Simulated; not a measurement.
PaBr₃O, settings compared

The command:

```bash
dft run input.yaml --threads 1 --pin off --max-ram 2560MiB --backend cpu --events-out ev --progress --plain --runs-dir out
```

Input:

```yaml
crystal:
  lattice:
    - [0.0, 3.89631, 0.0]
    - [8.510785, -1.948155, 0.0]
    - [3.771801, 0.0, -8.604655]
  atoms:
    - { symbol: O, position: [0.731, 0.462, 0.579] }
    - { symbol: O, position: [0.269, 0.538, 0.421] }
    - { symbol: Pa, position: [0.196, 0.392, 0.6849] }
    - { symbol: Pa, position: [0.804, 0.608, 0.3151] }
    - { symbol: Br, position: [0.33, 0.66, 0.7505] }
    - { symbol: Br, position: [0.67, 0.34, 0.2495] }
    - { symbol: Br, position: [0.6169, 0.2338, 0.9341] }
    - { symbol: Br, position: [0.3831, 0.7662, 0.0659] }
    - { symbol: Br, position: [0.0479, 0.0958, 0.6497] }
    - { symbol: Br, position: [0.9521, 0.9042, 0.3503] }
  symmetry: { tolerance: 0.0003 }
kpoints:
  mp_grid: { grid: [5, 5, 2], shift: [0, 0, 0] }
magnetization:
  spin_polarized: false
scf:
  occupations: { method: fermi_dirac }
hamiltonian:
  pseudopotentials: { kind: paw }
  xc: pbe
basis:
  ecutwfc: 420
output:
  forces: true
  stress: true
  eigenvalues: true
```

Origin of the cell: a database entry, scaled a little.

The smearing width isn't typed, so it takes its default of 0.1 eV.

Output of this run (shortened):

```
SCF iter   1: F=—  HF=-45145.066635 eV  Δρ=3.11e-3  dr2=8.05e-3
SCF iter   2: F=—  HF=-45145.083684 eV  Δρ=1.73e-3  dr2=2.38e-3
SCF iter   3: F=—  HF=-45145.089684 eV  Δρ=6.02e-4  dr2=2.36e-3
SCF iter   4: F=—  HF=-45145.089571 eV  Δρ=1.76e-4  dr2=9.53e-5
SCF iter   5: F=—  HF=-45145.089493 eV  Δρ=8.22e-5  dr2=2.65e-5
SCF iter   6: F=—  HF=-45145.089503 eV  Δρ=4.01e-5  dr2=5.09e-6
SCF iter   7: F=—  HF=-45145.089509 eV  Δρ=1.31e-5  dr2=6.15e-7
SCF iter   8: F=-45145.089509 eV  HF=-45145.089509 eV  Δρ=3.78e-6  dr2=6.20e-8
SCF 1 converged in 8 iterations: F = -45145.089509 eV  dr2 = 6.20e-8
SCF converged after 8 iterations
Free energy (F): -45145.089509 eV
Harris-Foulkes:  -45145.089509 eV  (|F-HF|=3.36e-9)
Internal energy: -45145.089228 eV  (E = F + TS)
E sigma→0 (E₀):  -45145.089369 eV
Entropy (-TS):   -0.000282 eV (-0.028 meV/atom)
Fermi energy:    4.897603 eV
--- Per-component energies (eV) ---
  E_band       = -378.094788
  E_kinetic    = 1655.732630
  E_local      = -5763.090179  (includes V_loc(G=0)·N_el)
  E_nonlocal   = 889.739268
  E_hartree    = 2174.350268
  E_xc         = -2208.219991
  E_vxc        = -1169.860742  (∫ρ·V_xc dr)
  E_paw        = -38712.735294  (= ΣΔE_a)
  E_vpaw       = -339.315395  (= ΣTr[D̂ρ^β])
  E_aug_tail   = 0.004945  (compensation charges beyond the density's cutoff)
  E_ewald      = -3180.870874
  E_smearing   = -0.000282  (= −TS)
  Σ components = -45145.089509   (vs F -45145.089509, Δ=0.00e0)
--- Forces (eV/Å), atoms counted from 1 ---
  atom   1  O     -0.020925     0.000000    -0.736734
  atom   2  O      0.020925    -0.000000     0.736734
  atom   3  Pa    -0.931975     0.000000    -0.227474
[… 2 lines left out …]
  atom   6  Br    -0.818195     0.000000     0.082030
  atom   7  Br    -0.029638     0.000000     0.104847
  atom   8  Br     0.029638    -0.000000    -0.104847
  atom   9  Br    -0.092273    -0.000000    -0.018842
  atom  10  Br     0.092273     0.000000     0.018842
  max |Σ_I F_I| component: 1.11e-16 eV/Å
--- Stress (GPa, compression-positive) ---
        4.458110      -0.000000      -0.891452
       -0.000000       5.313744      -0.000000
       -0.891452      -0.000000       2.961546
  P = ⅓ Tr σ = 4.2445 GPa (42.445 kbar)
```

The same input was run again with these changes:

1. `hamiltonian.pseudopotentials` { kind: paw } → { kind: nc }; `basis.xc_grid` default → 4
2. `hamiltonian.xc` pbe → lda
3. `hamiltonian.hubbard` default → { sites: [{ species: Pa, l: f, u_eff: 4.0 }], double_counting: fll }
4. `kpoints.mp_grid.grid` [5, 5, 2] → [2, 2, 1]

```json
{"run": "base", "end": "converged", "SCF iterations": "8", "P (GPa)": "4.24", "max force component (eV/Å)": "0.932", "moment (μB)": "–", "ΔE(σ→0) (meV/atom)": "0"}
{"run": "1", "end": "converged", "SCF iterations": "10", "P (GPa)": "5.61", "max force component (eV/Å)": "1.105", "moment (μB)": "–", "ΔE(σ→0) (meV/atom)": "–"}
{"run": "2", "end": "converged", "SCF iterations": "9", "P (GPa)": "-0.18", "max force component (eV/Å)": "0.833", "moment (μB)": "–", "ΔE(σ→0) (meV/atom)": "–"}
{"run": "3", "end": "converged", "SCF iterations": "14", "P (GPa)": "5.36", "max force component (eV/Å)": "0.979", "moment (μB)": "–", "ΔE(σ→0) (meV/atom)": "–"}
{"run": "4", "end": "converged", "SCF iterations": "9", "P (GPa)": "4.62", "max force component (eV/Å)": "0.984", "moment (μB)": "–", "ΔE(σ→0) (meV/atom)": "27.49"}
```

Energies are compared only where functional, datasets, charge and starting cell are the same.

Not properties of the system: run 4 (too coarse or loose: `kpoints.mp_grid.grid` = [2, 2, 1]).

Caveats of the base run: no spin-orbit coupling, though heavy elements are present.

Run 1: the cutoff lies below the datasets' advice.

Time of the base run: 23 s on 1 thread of Arm Neoverse V1 (shared host), peak memory 0.6 GiB, from the program's own first density.
